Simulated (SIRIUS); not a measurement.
## HgS in SIRIUS: convergence with radial points in a sphere

Crystal: HgS.

```
Hg S
1.0
     0.00000    2.79076    2.79076
     2.79076    0.00000    2.79076
     2.79076    2.79076    0.00000
Hg S
1 1
Direct
  0.00000 0.00000 0.00000
  0.50000 0.50000 0.50000
```

Measurements of this composition are mostly on another form, of space group No. 152.

- Program: SIRIUS 7.12.0
- Task: convergence study
- Functional: LDA
- Potentials or basis: all-electron FP-LAPW
- Cutoff: 158 eV
- Basis: apw+lo standard
- k mesh: 8 × 8 × 8
- Occupations: fermi-dirac, width 0.05 eV
- Spin: no spin polarisation

These are the settings of the first run; the series varies radial points in a sphere, with any setting tied to it.

Hardware: 1 thread of Arm Neoverse V2, on a shared host.

Task: The values tried are 200, 300, 450, 700, 1000, 1500, loosest first. From which on does the energy stay within 1 meV/atom of the tightest run that finished?

Result: From 700 on.

```tsv
radial points in a sphere	energy less the tightest run, at zero smearing (meV/atom)	SCF cycles	CPU time (s)	peak memory (GiB)
200	-198.29	18	78	0.38
300	-39.08	12	62	0.39
450	-5.38	10	60	0.41
700	-0.56	8	59	0.46
1000	-0.08	8	68	0.51
1500	0.00	8	82	0.6
```

The tightest run that finished is the yardstick and may itself not be fully converged.

Spin-orbit coupling is left out, which matters for the levels of Hg.
